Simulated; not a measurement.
Input of a run:

File input.yaml:

```yaml
crystal:
  lattice:
    - [0.0, 3.0393308489, 3.0393308489]
    - [3.0393308489, 0.0, 3.0393308489]
    - [3.0393308489, 3.0393308489, 0.0]
  atoms:
    - { symbol: Lu, position: [0.0, 0.0, 0.0] }
    - { symbol: Sb, position: [0.5, 0.5, 0.5] }
kpoints:
  mp_grid: { grid: [8, 8, 8] }
scf:
  occupations: { method: gaussian, width: 0.019 }
hamiltonian:
  xc: pbe
  pseudopotentials: { kind: all_electron, lapw: { basis_error: 0.001 } }
output:
  forces: true
  stress: true
  eigenvalues: true
```

Potentials or basis: all-electron LAPW, scalar-relativistic.

Launch:

```sh
$ dft run input.yaml --threads 1 --pin off --max-ram 3072MiB --backend cpu --events-out ev --progress --plain --runs-dir out
```

(1) What does it give for the pressure?

(2) Predict the band gap on the k mesh.

Answers

(1) 0.5 GPa.

(2) none (metal or under the smearing width).

Cost: the PBE single point behind this (2 atoms in its input) took 11 s on one thread of Arm Neoverse V1, with a peak memory of 0.32 GiB. The host was shared, so the time is rough. The program was a development build.
